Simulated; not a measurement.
**CuNi (R-3m): field of 300 T on the spins**

Method: DFT, PBE, PAW with the program's default frozen-core files, scalar-relativistic.

Command: `dft run input.yaml --threads 1 --pin off --max-ram 3072MiB --backend cpu --events-out ev --progress --plain --runs-dir out`

```yaml
crystal:
  lattice:
    - [1.2389857026, 0.7153287289, 4.0715166638]
    - [-1.2389857026, 0.7153287289, 4.0715166638]
    - [0.0, -1.4306574578, 4.0715166638]
  atoms:
    - { symbol: Cu, position: [0.0, 0.0, 0.0] }
    - { symbol: Ni, position: [0.5, 0.5, 0.5], spin: 0.2 }
magnetization:
  spin_polarized: true
  magnetic_field: 300
kpoints:
  mp_grid: { grid: [15, 15, 15] }
scf:
  occupations: { method: fermi_dirac, width: 0.05 }
  convergence: { dr2_threshold: 1.0e-10 }
  lower_state_search: "off"
hamiltonian:
  xc: pbe
  pseudopotentials: { kind: paw }
output:
  forces: true
  stress: true
  eigenvalues: true
  write_density: true
  write_potential: true
  elf: true
  volumetric_format: npy
```

The program prints:

```
basis.fft_grid_basis auto: the FFT boxes are laid along the combinations [[1, -1, 0], [0, 1, 0], [0, -1, 1]] of the cell's own vectors, 2.478, 4.316 and 2.478 Å long. The dense box has 18×30×18 points. Along the cell's own vectors, as sized, it would have 30×30×30, 2.78 times as many. Of the 12 symmetry operations that the crystal satisfies within crystal.symmetry.tolerance (time reversal apart; o …
Engine: dft
Pseudopotentials: kind: paw
Pseudopotential: Cu, paw, valence charge 19, recommended cutoff 420 eV (normal), Cu.paw
Pseudopotential: Ni, paw, valence charge 18, recommended cutoff 420 eV (normal), Ni.paw
Functional definition: PBE
  parameter kappa = 0.804
  parameter beta = 0.06672455060314922
  exchange = pbe_x(kappa = kappa, mu = beta*pi^2/3)
  correlation = pbe_c(beta = beta)
Crystal: 2 atoms, lattice volume = 21.651 Å³
Basis set: ecut = 420 eV, 391 PW (Γ), FFT grids on a1−a2, a2, −a2+a3, exchange–correlation on 36×60×36 points (8 copies of the dense FFT grid, shifted against one another)
Bands: 23, of which v1, the nominal top of the filled ones, is band 19 counted from 1 (18 counted from 0)
Symmetry: 12 space group operations
Space group: R-3m (ITA 166), of the structure as read, at distance tolerance 2.8e-5 Å
Magnetic group: BNS 166.97 (UNI 1327), of the structure as read, at distance tolerance 2.8e-5 Å
k-points: 344 of 3375
Non-local potential: Cu, projectors of the file, l = 0: 3, l = 1: 2, l = 2: 3, l = 3: 1
Non-local potential: Ni, projectors of the file, l = 0: 3, l = 1: 2, l = 2: 3, l = 3: 1
PAW form: soft (Blöchl's): semilocal exchange-correlation on the pseudo side does not see the compensation charge
PAW one-centre angular grid: Cu, 590 points (default); XC on 64 Gauss nodes
PAW one-centre angular grid: Ni, 590 points (default); XC on 64 Gauss nodes
Initial density: superposition of atomic densities (chi_scale 0.1, normalization cell)
Starting moments: Σ|m| = 0.2 μB on 1 of 2 sites
Magnetic field: 300 T along the axis of the moments, on the spin alone (17.3651 meV per μB along it)
Initial wavefunctions: pseudopotential atomic-orbital guess
Functional: x = pbe(κ = 0.804, μ = 0.2195149727645171), c = pbe(β = 0.06672455060314922)
SCF iter   1: F=—  HF=-12470.481596 eV  |F-HF|=—  |Δ(HF+E_count)|=         —  Δρ=3.18e-1 (↑2.95e-1 ↓3.18e-1)  dr2=7.18e1  dr2_m=6.26e-2  M=0.049 μB ∫|m|=0.052 μB  β_m=0.30  ethr=3.10e-3  ⟨swp⟩=5.2  Hψ=59036  notcnv=0
preconditioner: auto → none  [metal: Δε(μ)=0.002 eV  Ē_g=10.757 eV  σ=0.050 eV  W_gap=0.01  n_scr=8 (ndim 8)  ℏωp=36.6 eV  f_vac=0.000  D(μ)=2.09/eV (n_scr^D=28)  sad-step TF]
SCF iter   2: F=—  HF=-12468.154784 eV  |F-HF|=—  |Δ(HF+E_count)|=    2.33e0  Δρ=1.75e-1 (↑1.75e-1 ↓1.73e-1)  dr2=1.38e1  dr2_m=1.58e-3  M=0.103 μB ∫|m|=0.114 μB  β_m=0.30  ethr=3.10e-3  ⟨swp⟩=3.7  Hψ=47862  notcnv=0  defer=45
SCF iter   3: F=—  HF=-12465.072376 eV  |F-HF|=—  |Δ(HF+E_count)|=    3.08e0  Δρ=3.38e-2 (↑3.38e-2 ↓3.35e-2)  dr2=6.43e-1  dr2_m=1.48e-3  M=0.122 μB ∫|m|=0.129 μB  β_m=0.30  ethr=3.10e-3  ⟨swp⟩=3.1  Hψ=37856  notcnv=0  defer=47
SCF iter   4: F=—  HF=-12464.863481 eV  |F-HF|=—  |Δ(HF+E_count)|=   2.09e-1  Δρ=1.85e-2 (↑1.47e-2 ↓1.85e-2)  dr2=9.77e-2  dr2_m=1.57e-3  M=0.133 μB ∫|m|=0.143 μB  β_m=1.00  ethr=1.74e-3  ⟨swp⟩=2.0  Hψ=30579  notcnv=0  defer=142
SCF iter   5: F=—  HF=-12464.828355 eV  |F-HF|=—  |Δ(HF+E_count)|=   3.51e-2  Δρ=9.65e-3 (↑9.65e-3 ↓8.13e-3)  dr2=6.51e-2  dr2_m=7.04e-4  M=0.147 μB ∫|m|=0.160 μB  β_m=1.00  ethr=2.64e-4  ⟨swp⟩=2.6  Hψ=26401  notcnv=0  defer=141
SCF iter   6: F=—  HF=-12464.847135 eV  |F-HF|=—  |Δ(HF+E_count)|=   1.88e-2  Δρ=1.33e-2 (↑1.29e-2 ↓1.33e-2)  dr2=1.17e-1  dr2_m=3.83e-5  M=0.140 μB ∫|m|=0.158 μB  β_m=0.30  ethr=1.76e-4  ⟨swp⟩=2.1  Hψ=26538  notcnv=0  defer=141
SCF iter   7: F=—  HF=-12464.846176 eV  |F-HF|=—  |Δ(HF+E_count)|=   9.59e-4  Δρ=8.00e-3 (↑6.89e-3 ↓8.00e-3)  dr2=3.58e-2  dr2_m=1.88e-4  M=0.148 μB ∫|m|=0.167 μB  β_m=1.00  ethr=1.76e-4  ⟨swp⟩=2.0  Hψ=23326  notcnv=0  defer=120
SCF iter   8: F=—  HF=-12464.846737 eV  |F-HF|=—  |Δ(HF+E_count)|=   5.61e-4  Δρ=3.18e-3 (↑2.57e-3 ↓3.18e-3)  dr2=4.47e-3  dr2_m=2.32e-4  M=0.157 μB ∫|m|=0.177 μB  β_m=1.00  ethr=9.68e-5  ⟨swp⟩=2.0  Hψ=18399  notcnv=0  defer=120
SCF iter   9: F=—  HF=-12464.846794 eV  |F-HF|=—  |Δ(HF+E_count)|=   5.70e-5  Δρ=1.90e-3 (↑1.55e-3 ↓1.90e-3)  dr2=1.34e-3  dr2_m=1.60e-4  M=0.164 μB ∫|m|=0.185 μB  β_m=1.00  ethr=1.21e-5  ⟨swp⟩=1.0  Hψ=15709  notcnv=0  defer=120
SCF iter  10: F=—  HF=-12464.846767 eV  |F-HF|=—  |Δ(HF+E_count)|=   2.74e-5  Δρ=9.19e-4 (↑9.19e-4 ↓7.68e-4)  dr2=8.88e-6  dr2_m=1.37e-4  M=0.170 μB ∫|m|=0.192 μB  β_m=1.00  ethr=3.62e-6  ⟨swp⟩=1.0  Hψ=15704  notcnv=0  defer=120
[...]
SCF iter  17: F=—  HF=-12464.847826 eV  |F-HF|=—  |Δ(HF+E_count)|=   2.37e-4  Δρ=1.88e-3 (↑1.88e-3 ↓1.13e-3)  dr2=1.48e-4  dr2_m=4.37e-4  M=0.209 μB ∫|m|=0.239 μB  β_m=0.81  ethr=5.33e-9  ⟨swp⟩=2.6  Hψ=28924  notcnv=0  defer=120
SCF iter  18: F=—  HF=-12464.847999 eV  |F-HF|=—  |Δ(HF+E_count)|=   1.73e-4  Δρ=2.14e-3 (↑9.83e-4 ↓2.14e-3)  dr2=3.81e-4  dr2_m=4.49e-4  M=0.218 μB ∫|m|=0.251 μB  β_m=0.17  ethr=5.33e-9  ⟨swp⟩=2.6  Hψ=31237  notcnv=0  defer=120
SCF iter  19: F=—  HF=-12464.847886 eV  |F-HF|=—  |Δ(HF+E_count)|=   1.13e-4  Δρ=3.53e-4 (↑2.88e-4 ↓3.53e-4)  dr2=1.00e-6  dr2_m=2.03e-5  M=0.223 μB ∫|m|=0.258 μB  β_m=0.19  ethr=5.33e-9  ⟨swp⟩=3.0  Hψ=31033  notcnv=0  defer=120
SCF iter  20: F=—  HF=-12464.848153 eV  |F-HF|=—  |Δ(HF+E_count)|=   2.66e-4  Δρ=4.97e-4 (↑4.97e-4 ↓3.85e-4)  dr2=2.65e-5  dr2_m=1.79e-5  M=0.239 μB ∫|m|=0.277 μB  β_m=0.80  ethr=2.71e-9  ⟨swp⟩=3.1  Hψ=36975  notcnv=0  defer=120
SCF iter  21: F=—  HF=-12464.848188 eV  |F-HF|=—  |Δ(HF+E_count)|=   3.59e-5  Δρ=8.66e-4 (↑8.66e-4 ↓6.35e-4)  dr2=2.38e-5  dr2_m=1.06e-4  M=0.269 μB ∫|m|=0.318 μB  β_m=0.75  ethr=2.71e-9  ⟨swp⟩=3.0  Hψ=40823  notcnv=0  defer=120
SCF iter  22: F=—  HF=-12464.848228 eV  |F-HF|=—  |Δ(HF+E_count)|=   3.93e-5  Δρ=1.01e-4 (↑9.80e-5 ↓1.01e-4)  dr2=4.11e-6  dr2_m=2.82e-7  M=0.257 μB ∫|m|=0.302 μB  β_m=0.65  ethr=2.71e-9  ⟨swp⟩=3.0  Hψ=32462  notcnv=0  defer=120
SCF iter  23: F=—  HF=-12464.848227 eV  |F-HF|=—  |Δ(HF+E_count)|=   1.13e-6  Δρ=1.20e-4 (↑1.20e-4 ↓3.39e-5)  dr2=1.36e-6  dr2_m=1.01e-6  M=0.255 μB ∫|m|=0.299 μB  β_m=0.57  ethr=2.71e-9  ⟨swp⟩=2.0  Hψ=28875  notcnv=0  defer=120
SCF iter  24: F=—  HF=-12464.848227 eV  |F-HF|=—  |Δ(HF+E_count)|=   2.12e-7  Δρ=4.09e-5 (↑4.09e-5 ↓1.02e-5)  dr2=2.46e-7  dr2_m=7.45e-8  M=0.256 μB ∫|m|=0.301 μB  β_m=0.72  ethr=2.71e-9  ⟨swp⟩=1.7  Hψ=19285  notcnv=0  defer=120
SCF iter  25: F=—  HF=-12464.848227 eV  |F-HF|=—  |Δ(HF+E_count)|=   1.23e-8  Δρ=9.74e-6 (↑9.74e-6 ↓4.45e-6)  dr2=2.22e-8  dr2_m=2.50e-9  M=0.257 μB ∫|m|=0.301 μB  β_m=0.77  ethr=6.66e-10  ⟨swp⟩=1.5  Hψ=18625  notcnv=0  defer=120
SCF iter  26: F=—  HF=-12464.848227 eV  |F-HF|=—  |Δ(HF+E_count)|=   3.13e-9  Δρ=1.85e-6 (↑1.85e-6 ↓1.06e-6)  dr2=7.83e-10  dr2_m=1.20e-10  M=0.257 μB ∫|m|=0.301 μB  β_m=0.68  ethr=5.99e-11  ⟨swp⟩=2.0  Hψ=20744  notcnv=0  defer=120
SCF iter  27: F=-12464.848227 eV  HF=-12464.848227 eV  |F-HF|=1.09e-11  |Δ(HF+E_count)|=  1.27e-10  Δρ=2.17e-7 (↑2.09e-7 ↓2.17e-7)  dr2=1.46e-11  dr2_m=3.41e-12  M=0.257 μB ∫|m|=0.301 μB  ethr=1.00e-12  ⟨swp⟩=5.5  Hψ=81673  notcnv=0
SCF 1 converged in 27 iterations: F = -12464.848227 eV  dr2 = 1.46e-11
  greatest PAW one-centre occupation: 1.001 electrons in one spin orbital (limit 2), on the Ni atom at site 1 (counted from 0), in its partial waves of l = 1
SCF converged after 27 iterations
Magnetization: 0.2567 μB (18.6284 up, 18.3716 down)
Absolute magnetization: 0.3026 μB (∫|ρ↑−ρ↓|, with the PAW one-centre terms)
Spin contamination: 0.0048 ħ² per cell (⟨S²⟩ above its minimum at these occupations)
Per-site moments (μB) at R_I (Å): [(0.0003654208022107415, 1.022163204631991), (0.27331512746887954, 1.022163204631991)]
Free energy (F): -12464.848227 eV
Harris-Foulkes:  -12464.848227 eV  (|F-HF|=1.09e-11)
Internal energy: -12464.834594 eV  (E = F + TS)
E sigma→0 (E₀):  -12464.841410 eV
Entropy (-TS):   -0.013633 eV (-6.816 meV/atom)
Fermi energy:    18.251012 eV
--- Per-component energies (eV) ---
  E_band       = -607.294564
  E_kinetic    = 584.187131
  E_local      = -7326.964630  (includes V_loc(G=0)·N_el)
  E_nonlocal   = 1025.441780
  E_hartree    = 3156.368434
  E_xc         = -175.204817
  E_vxc        = -226.078849  (∫ρ·V_xc dr)
  E_paw        = -3292.370331  (= ΣΔE_a)
  E_vpaw       = -976.612905  (= ΣTr[D̂ρ^β])
  E_aug_tail   = 0.000903  (compensation charges beyond the density's cutoff)
  E_zeeman     = -0.004458  (= −μ_B·B·M)
  E_ewald      = -6436.288606
  E_smearing   = -0.013633  (= −TS)
  E_closure    = -0.000000  (closes the sum)
  Σ components = -12464.848227   (vs F -12464.848227, Δ=0.00e0)
--- Forces (eV/Å), atoms counted from 1 ---
  atom   1  Cu     0.00000000     0.00000000    -0.00000000
  atom   2  Ni     0.00000000    -0.00000000     0.00000000
  max |Σ_I F_I| component: 4.21e-30 eV/Å
--- Stress (GPa, compression-positive) ---
        8.733976       0.000000      -0.000000
        0.000000       8.733976      -0.000000
        0.000000      -0.000000       8.601571
  P = ⅓ Tr σ = 8.6898 GPa (86.898 kbar)
--- Band table (eV; the first three rows and the last of 688) ---
  k-point 0 ↑: bands = ["-94.2680", "-84.8021", "-51.6493", "-51.5696", "-51.5696", "-45.1883", "-45.1883", "-45.0232", "8.8453", "13.2796", "15.3367", "15.3367", "15.8451", "15.8594", "15.8594", "16.8026", "16.8026", "17.5774", "17.8789", "17.8789", "23.4660", "40.4562", "41.8885"]
  k-point 1 ↑: bands = ["-94.2674", "-84.8010", "-51.6487", "-51.5747", "-51.5709", "-45.1960", "-45.1902", "-45.0223", "9.0052", "13.3745", "15.2901", "15.3930", "15.7511", "15.8809", "15.8820", "16.6723", "16.8372", "17.0985", "17.8577", "18.6368", "23.5293", "39.2817", "41.3680"]
  k-point 2 ↑: bands = ["-94.2657", "-84.7981", "-51.6468", "-51.5891", "-51.5745", "-45.2176", "-45.1955", "-45.0196", "9.4769", "13.6386", "15.1593", "15.4587", "15.5539", "15.9317", "15.9603", "16.3635", "16.8363", "16.9500", "17.7972", "19.6553", "23.7541", "36.2830", "39.5581"]
  k-point 343 ↓: bands = ["-94.2271", "-84.4282", "-51.6025", "-51.5371", "-51.5332", "-44.7826", "-44.7768", "-44.7570", "10.9748", "11.5442", "15.0101", "15.3941", "15.5203", "15.9697", "16.3187", "16.6205", "16.7732", "16.8817", "17.8941", "17.9284", "32.0149", "32.6448", "39.3956"]
```

Site moments (μB): Cu1 0.00, Ni2 0.27. Cell moment 0.26 μB.

The magnetic group in the log treats spin as a scalar label, without spin–orbit coupling.

The runs typed with the search for lower states off end where their start leads. None of this fixes the real material's magnetic order: only patterns that fit the cell were computed, at zero temperature, with a functional that can overstate moments.

It took 68 s on 1 thread of Arm Neoverse V1, on a shared host, peak memory 0.5 GiB.
